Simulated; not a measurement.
Exchange in YMnO$_{3}$ by functional

```yaml
crystal:
  lattice:
    - [3.63011, 0.00000, 0.00000]
    - [-1.81506, 3.14377, 0.00000]
    - [0.00000, 0.00000, 11.35350]
  atoms:
    - { symbol: Y, position: [0.00000, 0.00000, 0.00000] }
    - { symbol: Y, position: [0.00000, 0.00000, 0.50000] }
    - { symbol: Mn, position: [0.33333, 0.66667, 0.25000] }
    - { symbol: Mn, position: [0.66667, 0.33333, 0.75000] }
    - { symbol: O, position: [0.00000, 0.00000, 0.25000] }
    - { symbol: O, position: [0.00000, 0.00000, 0.75000] }
    - { symbol: O, position: [0.33333, 0.66667, 0.08707] }
    - { symbol: O, position: [0.66667, 0.33333, 0.58707] }
    - { symbol: O, position: [0.33333, 0.66667, 0.41293] }
    - { symbol: O, position: [0.66667, 0.33333, 0.91293] }
```

The same starts (parallel, antiparallel patterns that fit this cell, and no moments) were run with plane-wave PAW DFT (atoms fixed, collinear spin, no spin-orbit coupling; 9×9×3 Γ-centred mesh, fermi-dirac occupations of width 0.050 eV) at these levels: PBE, 420 eV; r2SCAN, 500 eV.

Question: Which order does each level favour, and how strongly?

Answer: The runs give, at zero smearing:

| level | lowest state | mean moment on Mn (μB) | parallel less best compensated antiparallel (meV per Mn) | gain over no moments (meV per Mn) |
| --- | --- | --- | --- | --- |
| PBE | antiparallel, compensated | 3.12 | +2 | 2128 |
| r2SCAN | antiparallel, compensated | 3.23 | +0 | 3388 |

Site moments are taken in small spheres that don't touch (radius about 0.4 of the atom's shortest bond), so those of the magnetic atoms read low. The two orders aren't resolved at any level: the difference runs from +0 to +2 meV per Mn.

The cell is that of a Crystallography Open Database entry, unchanged.

Caveats: only orders that fit this cell were tried, so the true order may need a larger cell or canted moments; atoms and cell are held at the entry's values; differences under about 5 meV per magnetic atom weren't tested against a denser mesh or another U, and are taken as unresolved; r2SCAN overestimates the moments and magnetic energies of itinerant metals; the state without moments isn't the paramagnet, so the last column is no ordering energy, and a U inflates it; the entry's cell stands up to -5 GPa off zero pressure at these levels; the nearest magnetic pairs stand parallel in every state found, so their coupling isn't measured; the nearest magnetic atoms form triangles, which frustrates antiparallel coupling, so the true order may be non-collinear or need another cell.
